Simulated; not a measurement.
Theory: DFT PBEsol, scalar-relativistic, plane waves, PAW.

Structure of ZnPt3:

```
CELL_PARAMETERS angstrom
3.87469 0.00000 0.00000
0.00000 3.87469 0.00000
0.00000 0.00000 3.87469
ATOMIC_POSITIONS crystal
Zn 0.00000 0.00000 0.00000
Pt 0.00000 0.50000 0.50000
Pt 0.50000 0.00000 0.50000
Pt 0.50000 0.50000 0.00000
```

Cutoff 420 eV; k points 12×12×12 on the computed 4-atom cell (Γ-centred); Gaussian smearing, width 0.10 eV; no spin polarisation.

Levels along Γ–X–M–Γ–R–X | R–M, in eV from the Fermi level, sorted by energy at each point. Points in fractions of the primitive reciprocal vectors: Γ (0.000 0.000 0.000), X (0.000 0.500 0.000), M (0.500 0.500 0.000), R (0.500 0.500 0.500).
```tsv
point	k (1/Å, with 2π)	band 29	band 30	band 31	band 32	band 33	band 34	band 35
Γ	0.000	-0.70	0.32	0.78	0.78	0.78	1.11	1.11
-	0.116	-0.70	0.25	0.30	0.30	0.78	0.80	1.67
-	0.232	-0.71	-0.25	-0.25	0.07	0.07	0.78	2.44
-	0.347	-0.76	-0.76	-0.75	-0.74	-0.20	0.78	3.29
-	0.463	-1.43	-1.22	-1.22	-0.88	-0.47	0.79	4.20
-	0.579	-1.94	-1.61	-1.61	-1.22	-0.57	0.79	5.14
-	0.695	-2.25	-1.89	-1.89	-1.59	-0.60	0.79	5.23
X	0.811	-2.27	-1.98	-1.98	-1.77	-0.60	0.79	5.16
-	0.927	-2.41	-1.87	-1.76	-1.74	-0.63	0.65	4.95
-	1.042	-2.58	-1.70	-1.70	-1.36	-0.70	0.30	4.41
-	1.158	-2.43	-1.71	-1.56	-0.93	-0.79	-0.17	3.73
-	1.274	-2.35	-1.83	-1.46	-0.92	-0.68	-0.54	2.90
-	1.390	-2.36	-2.04	-1.40	-1.14	-1.10	-0.21	2.36
-	1.506	-2.43	-2.27	-1.48	-1.37	-1.28	0.01	2.10
M	1.622	-2.44	-2.42	-1.60	-1.35	-1.34	0.09	2.03
-	1.785	-2.39	-2.18	-1.42	-1.33	-1.24	-0.03	2.04
-	1.949	-2.24	-1.74	-1.47	-1.17	-0.87	-0.05	2.07
-	2.113	-1.84	-1.57	-1.18	-1.13	-0.36	0.22	2.09
-	2.277	-1.51	-1.19	-0.99	-0.62	0.10	0.54	2.08
-	2.441	-1.11	-0.84	-0.55	-0.13	0.47	0.81	1.97
-	2.604	-0.74	-0.15	0.11	0.20	0.70	1.02	1.65
Γ	2.768	-0.70	0.32	0.78	0.78	0.78	1.11	1.11
-	2.969	-0.81	-0.25	-0.25	0.09	0.67	1.21	1.92
-	3.170	-1.33	-1.08	-1.08	-0.64	0.56	1.31	2.50
-	3.370	-1.63	-1.58	-1.37	-1.37	0.49	1.29	2.67
-	3.571	-1.61	-1.61	-1.47	-1.47	0.42	1.10	2.40
-	3.771	-1.74	-1.74	-1.15	-1.15	0.37	0.67	1.68
-	3.972	-1.71	-1.60	-0.95	-0.95	-0.06	0.33	0.77
R	4.173	-1.27	-1.24	-1.24	-1.24	-0.37	0.32	0.32
-	4.336	-1.50	-1.45	-0.89	-0.87	-0.35	0.29	0.62
-	4.500	-1.80	-1.56	-0.90	-0.67	-0.52	0.21	1.56
-	4.664	-1.69	-1.58	-1.09	-0.97	-0.68	0.09	2.74
-	4.828	-1.86	-1.53	-1.35	-1.28	-0.86	-0.01	3.97
-	4.992	-2.06	-1.82	-1.64	-1.18	-0.89	0.09	4.49
-	5.155	-2.25	-1.88	-1.74	-1.61	-0.66	0.54	4.85
X	5.319	-2.27	-1.98	-1.98	-1.77	-0.60	0.79	5.16
R	5.319	-1.27	-1.24	-1.24	-1.24	-0.37	0.32	0.32
-	5.435	-1.28	-1.21	-1.21	-0.82	-0.43	0.25	0.50
-	5.551	-1.29	-1.27	-1.27	-0.58	-0.48	0.06	0.92
-	5.667	-1.47	-1.47	-1.30	-0.78	-0.24	-0.23	1.36
-	5.782	-1.75	-1.75	-1.32	-0.99	-0.61	-0.07	1.69
-	5.898	-2.05	-2.05	-1.34	-1.18	-1.02	0.02	1.89
-	6.014	-2.32	-2.32	-1.40	-1.35	-1.30	0.07	2.00
M	6.130	-2.44	-2.42	-1.60	-1.35	-1.34	0.09	2.03
```

Spin-orbit coupling is left out, which matters for the bands of heavy elements.

A run of the PBEsol single point behind this (4 atoms in its input) needed 57 s on one thread of Arm Neoverse V2, with a peak memory of 0.54 GiB. Command: `dft run input.yaml --threads 1 --pin off --max-ram 2560MiB --backend cpu --events-out ev --progress --plain --runs-dir out`. The host was shared with other jobs. The program was a development build.
